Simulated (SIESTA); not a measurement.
The system is SnO2 (Cassiterite).

```xyz
6
Lattice="4.7380 0.0000 0.0000 0.0000 4.7380 0.0000 0.0000 0.0000 3.1865" Properties=species:S:1:pos:R:3 pbc="T T T"
Sn    2.3690    2.3690    1.5933
Sn    0.0000    0.0000    0.0000
O     3.8240    0.9140    1.5933
O     3.2830    3.2830    0.0000
O     0.9140    3.8240    1.5933
O     1.4550    1.4550    0.0000
```

Base run:

* Program: SIESTA 5.4.2
* Functional: PBE
* Potentials or basis: PseudoDojo 0.4 standard (PBE files)
* Basis: TZ (energy shift 0.005 Ry)
* Grid cutoff: 800 Ry
* Energy shift: 0.005 Ry
* k mesh: 6 × 6 × 8
* Occupations: fermi-dirac, width 0.05 eV
* Spin: no spin polarisation

Its results: band gap on the k mesh 0.88 eV, direct; pressure 15.5 GPa; largest force 0.305 eV/Å.

Q: The run is repeated on the same cell with these changes: basis from TZ (energy shift 0.005 Ry) to SZ (energy shift 0.002 Ry); energy shift from 0.005 Ry to 0.002 Ry. What comes out?

A: Band gap on the k mesh 0.28 eV, direct; pressure 29.2 GPa; largest force 0.546 eV/Å.

Caveats: the basis has no polarisation orbitals; spin-orbit coupling is left out, which moves the levels of the heavy elements; the basis of atomic orbitals isn't converged, which shifts pressures, moduli and gaps; semicore shells carry a single zeta, which can move pressures by several GPa and volumes by a few percent (some runs); so large a pressure means that the cell lies far from this level's equilibrium, or that cutoff or potentials fall short (some runs); the pressure on the cell as given is tens of GPa (some runs).

Not every run made on this cell is shown here.

Of two timed runs behind this (PBE band structure; inputs of 6 atoms), the shorter needed 40 s of wall time and the longer 72 s, on one thread of Arm Neoverse V1. Launch command of the longer: `siesta SnO2.fdf > SnO2.out 2>&1`. The hosts were shared with other jobs, which can slow a run.
